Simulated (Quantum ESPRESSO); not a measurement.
**IrRu under changes of volume**

One of the cells (13.932 Å³/atom); the others are scaled copies at fixed shape and fractional positions:

```
Ir Ru
1.0
     1.34814    0.77835    4.42578
    -1.34814    0.77835    4.42578
     0.00000   -1.55670    4.42578
Ir Ru
1 1
Direct
  0.00000 0.00000 0.00000
  0.50000 0.50000 0.50000
```

The cell comes from a database or a generator and needn't be the stable form of this composition.

```yaml
Program: Quantum ESPRESSO 7.5
Functional: r2SCAN
Potentials_or_basis: SG15 PBE 1.2
Cutoff: 952 eV
Density_cutoff: 3810 eV
k_mesh: 4 × 4 × 4
Occupations: fermi-dirac, width 0.05 eV
Spin: no spin polarisation
```

```tsv
volume (Å³/atom)	energy over the lowest point (meV/atom)	pressure (GPa)
13.096	31.72	18.0
13.375	8.41	8.9
13.654	0.00	0.9
13.932	4.80	-6.3
14.211	21.31	-12.6
14.490	48.21	-18.2
14.768	?	?
```

Question: What does the run at 14.768 Å³/atom give?

Answer: Energy over the lowest point 84.30 meV/atom; pressure -23.2 GPa.

Worked out: A Birch-Murnaghan fit of order 3 (a polynomial in V^(-2/3)) to the other rows has its minimum at 13.69 Å³/atom with B0 = V·E''(V) = 367 GPa and B' = 4.9 at fixed shape and positions, which overstates the stiffness. It gives 84.18 meV/atom at 14.768 Å³/atom, against the run's 84.30, and -dE/dV = -23.2 GPa, against -23.2.

Energies are extrapolated to zero smearing.

Caveats: all runs use coarse meshes; the potentials were made for another functional, which shifts forces and pressure.

Time and hardware: 7 timed runs behind this (r2SCAN single point; inputs of 2 atoms) took 3.6 to 4.1 min of wall time each (median 3.8 min), on 2 MPI ranks of Intel Xeon Platinum 8259CL (Skylake/Cascade Lake). Launch command: `OMP_NUM_THREADS=1 mpirun -n 2 pw.x -nk 2 -in pw.in > pw.out`. The hosts were shared with other jobs, which can slow a run.
